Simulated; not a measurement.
CdInS2: convergence with k mesh

The system is CdInS2.

```
CELL_PARAMETERS angstrom
3.86950 0.00000 0.00000
-1.93475 3.35108 0.00000
0.00000 0.00000 6.81053
ATOMIC_POSITIONS crystal
In 0.01059 0.00966 0.50159
Cd 0.99674 0.99909 0.99975
S 0.34630 0.68910 0.24520
S 0.67557 0.33314 0.75305
```

The cell comes from a database or a generator and needn't be the stable form of this composition.

The cell isn't the ideal one: atoms moved at random, drawn with an rms of 0.05 Å.

```yaml
Program: an electronic-structure code
Task: convergence study
Functional: PBE
Potentials_or_basis: built-in PAW earlier set
Cutoff: 620 eV
Density_cutoff: 2480 eV
k_mesh: 3 × 3 × 2
Occupations: gaussian, width 0.05 eV
Spin: no spin polarisation
```

These are the settings of the first run; the series varies k mesh, with any setting tied to it.

Hardware: 2 threads of Arm Neoverse V1, with other jobs on the host.

Question: The values tried are 3 × 3 × 2, 4 × 4 × 2, 5 × 5 × 3, 6 × 6 × 3, 7 × 7 × 4, 9 × 9 × 5, 11 × 11 × 6, 13 × 13 × 7, loosest first. From which on does the pressure stay within 0.1 GPa of the tightest run that finished?

Answer: From 6 × 6 × 3 on.

```csv
k mesh,"energy less the tightest run, at zero smearing (meV/atom)",pressure (GPa),largest force (eV/Å),SCF cycles,CPU time (s),peak memory (GiB)
3 × 3 × 2,80.90,0.99,0.250,8,6.7,0.39
4 × 4 × 2,7.45,-0.18,0.115,8,11,0.41
5 × 5 × 3,-0.47,-0.13,0.100,8,22,0.47
6 × 6 × 3,2.43,0.12,0.210,9,35,0.52
7 × 7 × 4,-0.94,0.03,0.184,9,64,0.66
9 × 9 × 5,0.86,0.07,0.149,9,130,0.97
11 × 11 × 6,0.76,-0.02,0.127,9,230,1.4
13 × 13 × 7,0.00,0.06,0.133,9,360,2.1
```

Against the tightest run, the energy stays within 1 meV/atom from 7 × 7 × 4 on. Not settled before the last step: the largest force (to 0.005 eV/Å). Meshes of other sizes hit other points, so gaps and Fermi surfaces needn't settle smoothly. The tightest run that finished is the yardstick and may itself not be fully converged.
